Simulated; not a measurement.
CeSi2Ir2, settings compared

Input:

```yaml
crystal:
  lattice:
    - [0.0, 4.140424, 0.0]
    - [4.140424, 0.0, 0.0]
    - [2.070212, 2.070212, -5.149755]
  atoms:
    - { symbol: Ce, position: [0.0, 0.0, 0.0] }
    - { symbol: Ir, position: [0.75, 0.25, 0.5] }
    - { symbol: Ir, position: [0.25, 0.75, 0.5] }
    - { symbol: Si, position: [0.3758, 0.3758, 0.2484] }
    - { symbol: Si, position: [0.6242, 0.6242, 0.7516] }
  symmetry: { tolerance: 0.0003 }
kpoints:
  mp_grid: { grid: [5, 5, 5], shift: [0, 0, 0] }
magnetization:
  spin_polarized: false
scf:
  occupations: { method: fermi_dirac }
hamiltonian:
  pseudopotentials: { kind: paw }
  xc: pbe
basis:
  ecutwfc: 420
output:
  forces: true
  stress: true
  eigenvalues: true
```

Run with:

```bash
dft run input.yaml --threads 1 --pin off --max-ram 2560MiB --backend cpu --events-out ev --progress --plain --runs-dir out
```

Origin of the cell: a database entry, scaled a little.

The smearing width isn't typed, so it takes its default of 0.1 eV.

Output of this run (shortened):

```
band count auto-derived: 37 (N_el = 54.0; filled up to band 27; 33 by the electrons, moments and atoms)
Pseudopotentials: kind: paw
Pseudopotential: Ce, paw, valence charge 12, recommended cutoff 420 eV (normal), Ce.paw
Pseudopotential: Ir, paw, valence charge 17, recommended cutoff 420 eV (normal), Ir.paw
Pseudopotential: Si, paw, valence charge 4, recommended cutoff 420 eV (normal), Si.paw
Functional definition: PBE
  exchange = pbe_x(kappa = kappa, mu = beta*pi^2/3)
  correlation = pbe_c(beta = beta)
Crystal: 5 atoms, lattice volume = 88.283 Å³
Basis set: ecut = 420 eV, 1693 PW (Γ), exchange–correlation on 60×60×80 points (8 copies of the dense FFT grid, shifted against one another)
Bands: 37, of which v1, the nominal top of the filled ones, is band 27 counted from 1 (26 counted from 0)
Symmetry: 16 space group operations
[… 8 lines left out …]
Initial density: superposition of atomic densities (neutral atoms: chi_scale 0, normalization atom), corrected by the library's trained network
Functional: x = pbe(κ = 0.804, μ = 0.219515), c = pbe(β = 0.066725)
SCF iter   1: F=—  HF=-31723.029940 eV  Δρ=3.89e-3  dr2=8.27e-3
SCF iter   2: F=—  HF=-31723.033168 eV  Δρ=2.18e-3  dr2=2.72e-3
SCF iter   3: F=—  HF=-31723.035406 eV  Δρ=1.11e-3  dr2=1.32e-3
SCF iter   4: F=—  HF=-31723.035278 eV  Δρ=6.41e-4  dr2=6.22e-4
SCF iter   5: F=—  HF=-31723.035262 eV  Δρ=4.03e-4  dr2=2.17e-4
SCF iter   6: F=—  HF=-31723.035234 eV  Δρ=8.03e-5  dr2=6.65e-6
SCF iter   7: F=—  HF=-31723.035234 eV  Δρ=4.48e-5  dr2=2.57e-6
SCF iter   8: F=—  HF=-31723.035234 eV  Δρ=1.72e-5  dr2=3.76e-7
SCF iter   9: F=-31723.035234 eV  HF=-31723.035234 eV  Δρ=2.90e-6  dr2=1.05e-8
the search or the solves at the SCF's close seem to have found levels that the self-consistency loop had missed (the run counts 1). By its estimate they hold under 1e-12 electrons; where the […]
SCF 1 converged in 9 iterations: F = -31723.035234 eV  dr2 = 1.05e-8
SCF converged after 9 iterations
Free energy (F): -31723.035234 eV
Harris-Foulkes:  -31723.035234 eV  (|F-HF|=9.60e-9)
Internal energy: -31722.833389 eV  (E = F + TS)
E sigma→0 (E₀):  -31722.934311 eV
Entropy (-TS):   -0.201845 eV (-40.369 meV/atom)
Fermi energy:    16.297240 eV
--- Per-component energies (eV) ---
  E_band       = -375.170616
  E_kinetic    = 1704.076799
  E_local      = -4300.377187  (includes V_loc(G=0)·N_el)
  E_nonlocal   = 148.186763
  E_hartree    = 1725.553583
  E_xc         = -873.545673
  E_vxc        = -946.729290  (∫ρ·V_xc dr)
  E_paw        = -24949.028628  (= ΣΔE_a)
  E_vpaw       = -431.434909  (= ΣTr[D̂ρ^β])
  E_aug_tail   = 0.000129  (compensation charges beyond the density's cutoff)
  E_ewald      = -5177.699176
  E_smearing   = -0.201845  (= −TS)
  Σ components = -31723.035234   (vs F -31723.035234, Δ=0.00e0)
--- Forces (eV/Å), atoms counted from 1 ---
  atom   1  Ce    -0.000000     0.000000     0.000000
  atom   2  Ir     0.000000     0.000000     0.000000
  atom   3  Ir     0.000000     0.000000     0.000000
  atom   4  Si     0.000000     0.000000     0.027022
  atom   5  Si     0.000000     0.000000    -0.027022
  max |Σ_I F_I| component: 0.0 eV/Å
--- Stress (GPa, compression-positive) ---
       -5.245822       0.000000       0.000000
        0.000000      -5.245822       0.000000
        0.000000       0.000000      -5.249651
  P = ⅓ Tr σ = -5.2471 GPa (-52.471 kbar)
```

The same input was run again with these changes:

1. `scf.lower_state_search` default → light; `hamiltonian.dispersion` default → d3bjatm
2. `scf.initial_density.chi_scale` default → 0.0
3. `scf.occupations.method` fermi_dirac → cold; `scf.occupations.width` default → 0.01
4. `hamiltonian.hubbard` default → { sites: [{ species: Ce, l: f, u_eff: 6.0 }], double_counting: fll }

```csv
run,end,SCF iterations,P (GPa),max force component (eV/Å),gap on mesh (eV),moment (μB),ΔE(σ→0) (meV/atom)
base,converged,9,-5.25,0.027,none,–,0
1,converged,9,-9.31,0.030,none,–,–
2,converged,23,-5.25,0.027,none,–,0.00
3,converged,14,-5.58,0.035,none,–,0.03
4,converged,27,-6.05,0.214,none,–,–
```

Energies are compared only where functional, datasets, charge and starting cell are the same.

Caveats of the base run: f shells without a U or exact exchange are poorly placed; no spin polarisation, so a magnetic state may lie lower; no spin-orbit coupling, though heavy elements are present; the k mesh is coarse if the cell is a metal.

Time of the base run: 6.3 s on 1 thread of Intel(R) Xeon(R) Platinum 8488C (Sapphire Rapids), on a shared host, peak memory 0.42 GiB, from the program's own first density.
